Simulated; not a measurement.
# HfZrC2 (P4/mmm): exact exchange against the cheap answer, part 3 of 3

How far do hybrid functionals move HfZrC2 (P4/mmm) from its cheap description, and at what price?

DFT at several levels, plane waves, PAW. Earlier steps stand in the parts before.

## Step 5: PBE0 form (fraction 0.05)

Input file input.yaml:

```yaml
crystal:
  lattice:
    - [3.306298817, 0.0, 0.0]
    - [0.0, 3.306298817, 0.0]
    - [0.0, 0.0, 4.6678935017]
  atoms:
    - { symbol: C, position: [0.0, 0.0, 0.5] }
    - { symbol: C, position: [0.5, 0.5, 0.0] }
    - { symbol: Hf, position: [0.0, 0.0, 0.0] }
    - { symbol: Zr, position: [0.5, 0.5, 0.5] }
basis:
  ecutwfc: 420
  ecutrho_ratio: 4
kpoints:
  mp_grid: { grid: [6, 6, 4] }
hamiltonian:
  xc: { exchange: pbe, correlation: pbe, exx: { coeff: 0.05 } }
scf:
  occupations: { method: gaussian, width: 0.05 }
  n_extra_bands: 12
output:
  forces: true
  stress: true
  eigenvalues: true
  populations: true
  dos: { projected: true, de: 0.02 }
```

Started as:

```console
> dft run input.yaml --threads 4 --pin off --max-ram 8192MiB --backend cpu --events-out ev --progress --plain --runs-dir out
```

The program printed:

```text
Warning: output.stress: scf.convergence.dr2_threshold = 1e-7 eV (the SCF's general default) is looser than the 4e-10 eV advised for a printed stress (1e-10 eV for each atom of the cell: 4). What an SCF threshold leaves in a stress goes as its square root, and in the free energy as the threshold itself, and one threshold admits the most on a small cell: of the crystals measured, under no hybrid functional and no lock of the moments, on runs that ended without the residual-converged pass, on stresses that held no estimate of that error, the worst erred by over 100 MPa in a component at 1e-7 eV an atom and by under 5 at 1e-10. Set scf.convergence.dr2_threshold to 4e-10 eV or tighter. The threshold is an SCF's pass mark: one that does not reach it within its budget of iterations ends unconverged, or closes short of it on a stop that the run arms, and scf.convergence.dr2_threshold's page says what that costs each kind of run
Warning: output.stress: scf.exx.energy_threshold = 1e-6 eV is looser than the 4e-8 eV advised for a stress under a hybrid functional (1e-8 eV for each atom of the cell: 4). Every SCF of the exchange loop can meet its threshold on dr2 while the loop round them stops early: no threshold on dr2 bounds what that leaves in the stress. Set scf.exx.energy_threshold to 4e-8 eV or tighter. The threshold is the loop's pass mark: a loop that does not reach it within its budget of cycles ends unconverged, and scf.exx.energy_threshold's page has the law
Warning: RAYON_NUM_THREADS=4 ignored (pool sized by the plan → 4); use --threads N
scf.n_extra_bands = 12 over 23 filled bands (N_el = 46.0): the run solves 35 bands
Engine: dft, aarch64-unknown-linux-gnu
Pseudopotentials: kind: paw
Pseudopotential: C, paw, valence charge 4, recommended cutoff 420 eV (normal), C.paw
Pseudopotential: Hf, paw, valence charge 26, recommended cutoff 420 eV (normal), Hf.paw
Pseudopotential: Zr, paw, valence charge 12, recommended cutoff 420 eV (normal), Zr.paw
Functional definition: unnamed
  parameter a_1 = 0.05
  exchange = (1 - a_1)*pbe_x + a_1*exact_x
  correlation = pbe_c
Crystal: 4 atoms, lattice volume = 51.028 Å³
Basis set: ecut = 420 eV, 1015 PW (Γ), exchange–correlation on 48×48×64 points (8 copies of the dense FFT grid, shifted against one another)
Bands: 35, of which v1, the nominal top of the filled ones, is band 23 counted from 1 (22 counted from 0)
Symmetry: 16 space group operations
Space group: P4/mmm (ITA 123), of the structure as read, at distance tolerance 3.7e-5 Å
k-points: 30 of 144
Non-local potential: C, projectors of the file, l = 0: 2, l = 1: 2, l = 2: 1
Non-local potential: Hf, projectors of the file, l = 0: 3, l = 1: 2, l = 2: 2, l = 3: 3
Non-local potential: Zr, projectors of the file, l = 0: 3, l = 1: 2, l = 2: 2, l = 3: 2
PAW form: soft (Blöchl's): semilocal exchange-correlation on the pseudo side does not see the compensation charge
PAW frozen core: C, regenerated for the run's functional, and the local potential with it (the file was generated under x = pbe(κ = 0.804, μ = 0.2195149727645171), c = pbe(β = 0.06672455060314922))
PAW frozen core: Hf, regenerated for the run's functional, and the local potential with it (the file was generated under x = pbe(κ = 0.804, μ = 0.2195149727645171), c = pbe(β = 0.06672455060314922))
PAW frozen core: Zr, regenerated for the run's functional, and the local potential with it (the file was generated under x = pbe(κ = 0.804, μ = 0.2195149727645171), c = pbe(β = 0.06672455060314922))
PAW one-centre angular grid: C, 110 points (default); XC on 64 Gauss nodes
PAW one-centre angular grid: Hf, 590 points (default); XC on 64 Gauss nodes
PAW one-centre angular grid: Zr, 590 points (default); XC on 64 Gauss nodes
Initial density: superposition of atomic densities (neutral atoms: chi_scale 0, normalization atom), corrected by the library's trained network
Initial wavefunctions: pseudopotential atomic-orbital guess
Functional: x = pbe(κ = 0.804, μ = 0.2195149727645171), c = pbe(β = 0.06672455060314922), warm-up for x = 0.95 pbe(κ = 0.804, μ = 0.2195149727645171) + 0.05 exact, c = pbe(β = 0.06672455060314922)
SCF iter   1: F=—  HF=-20410.643049 eV  |F-HF|=—  |Δ(HF+E_count)|=         —  Δρ=2.08e-3  dr2=4.80e-3  ethr=1.77e-3  ⟨swp⟩=5.9  Hψ=4097  notcnv=0
preconditioner: auto → none  [insulator: Δε(μ)=0.097 eV  Ē_g=19.699 eV  σ=0.050 eV  W_gap=0.79  n_scr=14 (ndim 8)  ℏωp=33.7 eV  f_vac=0.000  D(μ)=0.67/eV (n_scr^D=2)]
SCF iter   2: F=—  HF=-20410.642747 eV  |F-HF|=—  |Δ(HF+E_count)|=   3.02e-4  Δρ=8.14e-4  dr2=5.35e-4  ethr=1.04e-5  ⟨swp⟩=3.4  Hψ=2200  notcnv=0  defer=1
iter 3 solved again at ethr=1.54e-8 eV; its pass at ethr=1.16e-6 eV (dr2=7.09e-6 eV) is discarded
SCF iter   3: F=—  HF=-20410.642715 eV  |F-HF|=—  |Δ(HF+E_count)|=   3.19e-5  Δρ=1.77e-4  dr2=6.95e-6  ethr=1.54e-8  ⟨swp⟩=3.9  Hψ=4377  notcnv=0  defer=1
SCF iter   4: F=—  HF=-20410.642704 eV  |F-HF|=—  |Δ(HF+E_count)|=   1.07e-5  Δρ=1.02e-4  dr2=2.15e-6  ethr=1.51e-8  ⟨swp⟩=4.0  Hψ=2448  notcnv=0
SCF iter   5: F=—  HF=-20410.642705 eV  |F-HF|=—  |Δ(HF+E_count)|=   1.41e-6  Δρ=1.40e-5  dr2=9.42e-8  ethr=4.68e-9  ⟨swp⟩=3.0  Hψ=1833  notcnv=0
SCF iter   6: F=—  HF=-20410.642705 eV  |F-HF|=—  |Δ(HF+E_count)|=   2.16e-8  Δρ=4.47e-6  dr2=8.01e-9  ethr=2.05e-10  ⟨swp⟩=3.0  Hψ=1910  notcnv=0
SCF iter   7: F=-20410.642705 eV  HF=-20410.642705 eV  |F-HF|=5.31e-10  |Δ(HF+E_count)|=   1.44e-9  Δρ=1.05e-6  dr2=4.20e-10  ethr=1.74e-11  ⟨swp⟩=3.1  Hψ=2051  notcnv=0
SCF 1 converged in 7 iterations: F = -20410.642705 eV  dr2 = 4.20e-10
Initial density: handed on by an earlier stage of this run
Initial wavefunctions: those handed on with the density
Functional: x = 0.95 pbe(κ = 0.804, μ = 0.2195149727645171) + 0.05 exact, c = pbe(β = 0.06672455060314922)
Frozen-core exchange: fock
iter 1 solved again at ethr=6.86e-6 eV; its pass at ethr=1.00e-1 eV (dr2=3.15e-3 eV) is discarded
SCF iter   1: F=—  HF=-20410.682543 eV  |F-HF|=—  |Δ(HF+E_count)|=         —  Δρ=2.11e-3  dr2=3.00e-3  ethr=6.86e-6  ⟨swp⟩=4.6  Hψ=5129  notcnv=0
preconditioner: auto → none  [insulator: Δε(μ)=0.192 eV  Ē_g=20.467 eV  σ=0.050 eV  W_gap=0.82  n_scr=14 (ndim 8)  ℏωp=33.7 eV  f_vac=0.000  D(μ)=0.63/eV (n_scr^D=2)]
SCF iter   2: F=—  HF=-20410.680493 eV  |F-HF|=—  |Δ(HF+E_count)|=   2.05e-3  Δρ=1.62e-3  dr2=1.57e-3  ethr=6.43e-6  ⟨swp⟩=4.0  Hψ=2669  notcnv=0
SCF iter   3: F=—  HF=-20410.680101 eV  |F-HF|=—  |Δ(HF+E_count)|=   3.92e-4  Δρ=5.57e-4  dr2=1.55e-4  ethr=3.39e-6  ⟨swp⟩=3.0  Hψ=2151  notcnv=0
SCF iter   4: F=—  HF=-20410.680065 eV  |F-HF|=—  |Δ(HF+E_count)|=   3.60e-5  Δρ=2.60e-4  dr2=3.92e-5  ethr=3.32e-7  ⟨swp⟩=3.0  Hψ=1854  notcnv=0
SCF iter   5: F=—  HF=-20410.680059 eV  |F-HF|=—  |Δ(HF+E_count)|=   6.57e-6  Δρ=1.34e-4  dr2=1.17e-5  ethr=8.41e-8  ⟨swp⟩=3.0  Hψ=1954  notcnv=0
SCF iter   6: F=—  HF=-20410.680056 eV  |F-HF|=—  |Δ(HF+E_count)|=   2.07e-6  Δρ=5.03e-5  dr2=6.18e-7  ethr=2.48e-8  ⟨swp⟩=2.5  Hψ=1944  notcnv=0
SCF iter   7: F=-20410.680057 eV  HF=-20410.680057 eV  |F-HF|=3.88e-8  |Δ(HF+E_count)|=   1.32e-7  Δρ=7.88e-6  dr2=2.60e-8  ethr=1.23e-9  ⟨swp⟩=3.3  Hψ=2585  notcnv=0  defer=3
SCF 2 converged in 7 iterations: F = -20410.680057 eV  dr2 = 2.60e-8
hybrid outer 1: dexx = +3.338e-4 eV, tail = 1.77e-6 eV
Frozen-core exchange: fock
SCF iter   1: F=—  HF=-20410.680059 eV  |F-HF|=—  |Δ(HF+E_count)|=         —  Δρ=1.23e-5  dr2=8.77e-8  ethr=1.93e-8  ⟨swp⟩=4.5  Hψ=2406  notcnv=0
preconditioner: auto → none  [insulator: Δε(μ)=0.176 eV  Ē_g=20.420 eV  σ=0.050 eV  W_gap=0.72  n_scr=14 (ndim 8)  ℏωp=33.7 eV  f_vac=0.000  D(μ)=0.59/eV (n_scr^D=2)]
SCF iter   2: F=—  HF=-20410.680059 eV  |F-HF|=—  |Δ(HF+E_count)|=   1.97e-8  Δρ=6.96e-6  dr2=3.50e-8  ethr=1.66e-10  ⟨swp⟩=3.2  Hψ=2270  notcnv=0
SCF iter   3: F=-20410.680059 eV  HF=-20410.680059 eV  |F-HF|=4.07e-10  |Δ(HF+E_count)|=   2.31e-9  Δρ=3.12e-6  dr2=3.96e-9  ethr=6.54e-11  ⟨swp⟩=3.0  Hψ=2126  notcnv=0  defer=1
SCF 3 converged in 3 iterations: F = -20410.680059 eV  dr2 = 3.96e-9
  Residual-converged pass: ⟨swp⟩=2.6  Hψ=1765  notcnv=0  max |occ|·‖R‖ = 2.4e-6 eV (tolerance 2.4e-6 eV)  dr2=3.95e-9  dr2_onsite=8.75e-10  max |Δocc| = 6.6e-12
hybrid outer 2: dexx = +6.725e-8 eV, tail = 9.71e-9 eV, Δε = 9.27e-4 eV (about 2.04e-4 eV left of the loop's levels)
hybrid SCF converged: 2 outer / 10 inner (+7 warm-up), last move |dexx| = 6.72e-8 eV, tail = 9.71e-9 eV
Stability not checked: this state was not tested for a lower state beside it, because the functional holds exact exchange (a hybrid, or Hartree-Fock), whose exchange loop this test does not read (fock_operator; see scf.lower_state_search)
Free energy (F): -20410.680059 eV
Frozen-core exchange: fock
Harris-Foulkes:  -20410.680059 eV  (|F-HF|=4.07e-10)
Internal energy: -20410.679324 eV  (E = F + TS)
E sigma→0 (E₀):  -20410.679691 eV
Entropy (-TS):   -0.000735 eV (-0.184 meV/atom)
Fermi energy:    17.389288 eV
--- Per-component energies (eV) ---
  E_band       = 0.801207
  E_kinetic    = 933.023170
  E_local      = -6281.120249  (includes V_loc(G=0)·N_el)
  E_nonlocal   = -1116.086593
  E_hartree    = 2866.656893
  E_xc         = -534.476941
  E_vxc        = -553.095526  (∫ρ·V_xc dr)
  E_exx        = -36.564700  (= α·E_x^exact, valence–valence)
  E_paw        = -10064.870303  (= ΣΔE_a)
  E_vpaw       = 1357.895653  (= ΣTr[D̂ρ^β])
  E_aug_tail   = 0.000036  (compensation charges beyond the density's cutoff)
  E_ewald      = -6177.388548
  E_core_change = 0.147912  (= ΣΔE_core)
  E_smearing   = -0.000735  (= −TS)
  E_closure    = 0.000000  (closes the sum)
  Σ components = -20410.680059   (vs F -20410.680059, Δ=0.00e0)
--- Forces (eV/Å), atoms counted from 1 ---
  atom   1  C     -0.00000000     0.00000000     0.00000000
  atom   2  C      0.00000000     0.00000000     0.00000000
  atom   3  Hf    -0.00000000    -0.00000000     0.00000000
  atom   4  Zr     0.00000000     0.00000000     0.00000000
  max |Σ_I F_I| component: 1.77e-30 eV/Å
--- Stress (GPa, compression-positive) ---
        0.174455       0.000000       0.000000
        0.000000       0.174455       0.000000
        0.000000       0.000000       0.987043
  P = ⅓ Tr σ = 0.4453 GPa (4.453 kbar)
--- Band table (eV; the first three rows and the last of 30) ---
  k-point 0: bands = ["-44.4191", "-31.3551", "-12.9438", "-12.7405", "-12.7405", "-9.2215", "-8.9917", "-8.9917", "5.1995", "5.6293", "5.6337", "5.6337", "5.6379", "5.6606", "5.6648", "5.6648", "6.7828", "14.9210", "15.6178", "17.4097", "17.4097", "18.4840", "18.4840", "18.4852", "18.8338", "18.8338", "18.8706", "20.6497", "20.7027", "22.5942", "23.9335", "23.9335", "24.5780", "26.3994", "27.3780"]
  k-point 1: bands = ["-44.4191", "-31.3553", "-12.9364", "-12.7385", "-12.7385", "-9.2577", "-8.9943", "-8.9943", "5.5625", "5.6286", "5.6338", "5.6338", "5.6604", "5.6653", "5.6653", "5.7333", "6.9388", "14.0726", "15.8325", "15.9511", "17.1441", "17.1441", "17.4372", "17.4372", "18.2028", "20.5895", "20.5895", "20.8590", "22.2938", "22.8849", "23.8584", "23.8584", "25.6131", "26.2890", "28.9946"]
  k-point 2: bands = ["-44.4190", "-31.3555", "-12.9292", "-12.7363", "-12.7363", "-9.2940", "-8.9968", "-8.9968", "5.5831", "5.6281", "5.6339", "5.6339", "5.6602", "5.6659", "5.6659", "6.4806", "6.8483", "13.7227", "13.8858", "16.7949", "16.9096", "16.9096", "17.0037", "17.0197", "17.0197", "21.2158", "21.8484", "22.4676", "22.4676", "22.9347", "22.9347", "24.3303", "24.4725", "29.0982", "29.3247"]
  k-point 29: bands = ["-44.3932", "-31.2805", "-13.0279", "-13.0279", "-12.8618", "-9.3983", "-9.3983", "-9.1857", "5.6102", "5.6358", "5.6377", "5.6377", "5.6563", "5.6628", "5.6628", "7.5170", "7.5720", "14.2798", "14.5391", "14.5391", "14.6194", "14.9217", "14.9217", "21.0242", "21.0242", "21.2964", "21.2964", "23.4783", "24.3939", "24.6333", "24.8871", "24.9365", "25.8017", "30.8383", "31.4281"]
--- Löwdin populations: 4 sites ---
  site symbol       q [e]
     0      C      4.7371
     1      C      4.7443
     2     Hf     25.2239
     3     Zr     11.2081
  spilling = 0.001882 (of n_electrons = 46.000000)
```

It took 29 s on 4 threads of Arm Neoverse V1, shared host; peak memory 1.9 GiB.

This gives: volume 12.757 Å³/atom, pressure 0.45 GPa, a metal on this mesh.

The density of states, summed over windows 1 eV wide (Fermi level at zero):

| from | to | total | C 2p | Zr 4d | Hf 5d |
| --- | --- | --- | --- | --- | --- |
| -7 | -6 | 0.00 | 0.00 | 0.00 | 0.00 |
| -6 | -5 | 0.25 | 0.11 | 0.05 | 0.04 |
| -5 | -4 | 1.51 | 0.75 | 0.25 | 0.27 |
| -4 | -3 | 1.73 | 0.96 | 0.27 | 0.26 |
| -3 | -2 | 5.51 | 2.96 | 1.18 | 1.11 |
| -2 | -1 | 2.38 | 1.31 | 0.50 | 0.49 |
| -1 | 0 | 0.59 | 0.38 | 0.10 | 0.09 |
| 0 | 1 | 0.36 | 0.18 | 0.09 | 0.08 |
| 1 | 2 | 0.95 | 0.30 | 0.34 | 0.27 |
| 2 | 3 | 1.40 | 0.33 | 0.59 | 0.41 |
| 3 | 4 | 2.05 | 0.37 | 0.97 | 0.58 |
| 4 | 5 | 2.47 | 0.34 | 1.09 | 0.90 |
| 5 | 6 | 3.74 | 0.54 | 1.44 | 1.54 |

Below -7 eV the file holds 2.6 more states, down to its end at -10 eV.

The projection uses the shells of the potentials' files: it has no valence p orbitals on Hf, Zr, so such weight is missing from the shares.

## Step 6: The sweep

What follows sums up all 3 parts.

| level | exact exchange | gap on the mesh (eV) | change of gap (eV) | pressure (GPa) | wall time | CPU time |
| --- | --- | --- | --- | --- | --- | --- |
| PBE | 0.00 | metal | 0 | 0.9 | 1 s | 3.3 s |
| HSE06 form (fraction 0.2) | 0.20 | metal | 0 | -0.9 | 30 s | 88 s |
| ωPBEh | 0.25 | metal | 0 | -0.2 | 33 s | 99 s |
| PBE0 form (fraction 0.05) | 0.05 | metal | 0 | 0.4 | 29 s | 84 s |

Changes count from PBE. Times are on 4 threads of Arm Neoverse V1, shared host; the hybrid runs also made densities of states.

Every hybrid shown leaves the cell metallic on this mesh. The median run with exact exchange took 27 times the CPU time of the cheap one. Gaps are over this coarse mesh alone, and total energies of different levels can't be compared. Spin–orbit coupling is left out, though the cell holds Hf; in elements this heavy it can shift levels and gaps by tenths of an eV. The program warned that the SCF threshold is loose for the stress of this hybrid run. For a metal under a hybrid functional this mesh is coarse.
